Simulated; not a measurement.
**BaHg: enthalpy against pressure**

BaHg, Pm-3m, a = 4.205 Å. The structure is a Materials Project entry; whether it is the stable form wasn't checked. The program: PBE, PAW, 420 eV, Γ-centred 10×10×10 mesh on 2 atoms, Gaussian smearing 0.10 eV; no spin polarisation. Cell and atoms are relaxed at each pressure, and no other structure is tried, so the rows at high pressure may lie past a change of phase. y is the enthalpy over the state at zero pressure; there V0 = 37.168 Å³/atom. The pressures are the targets, met within 0.07 GPa.

```tsv
P (GPa)	y (eV/atom)
-3.0	-0.7612
0.0	0.0000
3.0	0.6586
8.0	1.6451
15.0	?
30.0	5.2566
60.0	9.3208
```

Q: Fit y = c1 P + c2 P² + c3 P³ to the other rows, say what c1 and c2 mean, and predict the missing value.

A: Least squares on the rows shown. y = 0.22751 P − 0.0022963 P² + 1.8231×10⁻⁵ P³. Since dH/dP = V, c1 is V0: 0.22751 eV/GPa × 160.2 = 36.447 Å³ against 37.168; c2 = −V0/(2B0) gives B0 = 50 GPa, where a Birch–Murnaghan fit to the volumes of the same runs (not shown) gives 23 GPa: a cubic over this range folds the higher terms into c2. Above P = −c2/(3 c3) = 42 GPa the cubic's slope, the volume, would rise with pressure, so the form fails there. With a term in P⁴ added, the coefficient of P becomes 0.2366, 4 % more, which shows how far this figure hangs on the form. At P = 15.0 the fit asked for gives 2.9575 eV/atom. The run gave 2.8914 eV/atom, so the fit is 0.0661 eV/atom too high, 0.66 % of the span of the series, against an rms of 0.0308 eV/atom on the fitted rows. With a term in P⁴ added, a fit to the same known rows predicts 2.8296 eV/atom, which misses by about as much or more on the other side: the known rows don't fix the higher terms. Also, this row ran on the mesh 12×12×12, its neighbour on 10×10×10, which can shift it a little.

The mesh isn't the same in all rows (10×10×10, 12×12×12). Spin–orbit coupling is left out, which can shift energies with elements as heavy as these.

Run times: 7 of the runs behind this (inputs of 2 atoms) took 20 to 38 s of wall time each (median 23 s), on one thread (processor not recorded). Among them: PBE cell relaxation, 22 s. The program was a development build.
